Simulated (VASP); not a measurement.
The system is FeSb2S4 (Berthierite).

```xyz
28
Lattice="11.4010 0.0000 0.0000 0.0000 3.7580 0.0000 0.0000 0.0000 14.1480" Properties=species:S:1:pos:R:3 pbc="T T T"
Fe    3.6097    0.9395    9.4107
Fe    7.7913    2.8185    4.7373
Fe    9.3102    0.9395   11.8113
Fe    2.0908    2.8185    2.3367
Sb    1.6482    0.9395   13.2574
Sb    9.7528    2.8185    0.8906
Sb    7.3487    0.9395    7.9646
Sb    4.0523    2.8185    6.1834
Sb    0.4419    2.8185    8.6938
Sb   10.9591    0.9395    5.4542
Sb    6.1424    2.8185   12.5282
Sb    5.2586    0.9395    1.6198
S     2.2289    2.8185   10.3252
S     9.1721    0.9395    3.8228
S     7.9294    2.8185   10.8968
S     3.4716    0.9395    3.2512
S     4.8112    0.9395   11.5419
S     6.5898    2.8185    2.6061
S    10.5117    0.9395    9.6801
S     0.8893    2.8185    4.4679
S     2.5493    0.9395    7.1518
S     8.8517    2.8185    6.9962
S     8.2498    0.9395   14.0702
S     3.1512    2.8185    0.0778
S     5.1373    2.8185    8.4237
S     6.2637    0.9395    5.7243
S    10.8378    2.8185   12.7983
S     0.5632    0.9395    1.3497
```

Base run:

* Program: VASP 6.6.1
* Functional: PBEsol
* Potentials or basis: VASP PAW PBE potentials, release 64 (Fe, Sb, S)
* Cutoff: 520 eV
* k mesh: 2 × 6 × 2
* Occupations: fermi-dirac, width 0.02 eV
* Spin: collinear spin, ferromagnetic start
* Starting moments: [4.0, 4.0, 4.0, 4.0, 0.0, 0.0, 0.0, 0.0, 0.0, 0.0, 0.0, 0.0, 0.0, 0.0, 0.0, 0.0, 0.0, 0.0, 0.0, 0.0, 0.0, 0.0, 0.0, 0.0, 0.0, 0.0, 0.0, 0.0] μB
* Hubbard terms: Fe d U = 2 eV

Its results: band gap on the k mesh 0.52 eV, indirect (least direct gap 0.57 eV); pressure -0.9 GPa; net moment 16.00 μB per cell; site moments Fe +3.47; Sb +0.02, +0.01; S +0.08, +0.03, +0.05, +0.06 μB; largest force 0.472 eV/Å.

The run is repeated on the same cell with these changes: hubbard terms from Fe d U = 2 eV to none. What comes out?

Band gap on the k mesh none (metal or under the smearing width); pressure -1.7 GPa; net moment 15.99 μB per cell; site moments Fe +3.33; Sb +0.03, +0.01; S +0.11, +0.05, +0.07, +0.09 μB; largest force 0.751 eV/Å.

The U term pushes filled and empty states of the shell apart.

Caveats: the PAW data sets were made with another functional, which shifts forces and pressure a little; only a ferromagnetic start was run, and an antiferromagnetic order may lie lower in energy; spin-orbit coupling is left out, which moves the levels of the heavy elements (some runs).

A k mesh can miss the band edges.

Run times: of two timed runs behind this (inputs of 28 atoms), the shorter took 64 min of wall time and the longer 65 min, on one MPI rank of AMD EPYC 9R45 (Zen 5). Launch command: `mpirun -np 1 vasp_std > vasp.out`. The hosts were shared with other jobs.
